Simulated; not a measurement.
RhO₂, a database entry at a rescaled volume

```xyz
6
Lattice="4.4893 0.0000 0.0000 0.0000 4.4893 0.0000 0.0000 0.0000 3.0902" Properties=species:S:1:pos:R:3 pbc="T T T"
O     1.3782    1.3782    0.0000
O     0.8664    3.6229    1.5451
O     3.1111    3.1111    0.0000
O     3.6229    0.8664    1.5451
Rh    0.0000    0.0000    0.0000
Rh    2.2447    2.2447    1.5451
```

Single point with PBE, no spin polarisation. Cutoff 420 eV, PAW datasets, 8×8×11 Γ-centred k mesh, fermi-dirac filling (width 0.1 eV).

Problem. What does the stress say?

Solution. The pressure is 6.0 GPa (compression positive), so with the atoms held at these fractions the cell would first expand.

Problem. Which element gives electrons and which takes them?

Solution. Bader charges in e: Rh +1.62, O -0.81. In the mean Rh gives up most and O takes most.

Problem. Is there a gap?

Solution. It is a metal, with about 4 states/eV a cell as the mean within 0.25 eV of the Fermi level, mostly Rh d (49 %) and O p (49 %).

Problem. Describe some of the short contacts.

Solution. O–Rh at 1.95 Å: least valence density 0.88 e/Å³ and ELF 0.24 there. These are pseudo-fields; inside the PAW spheres they differ from the all-electron ones.

Origin: a database entry at a rescaled volume. Caveats: many states at the Fermi level without spin polarisation, so a magnetic state may lie lower.

Timing: the run behind this (6 atoms in its input) took 52 s (wall time) on one thread (processor not recorded). The program was a development build.
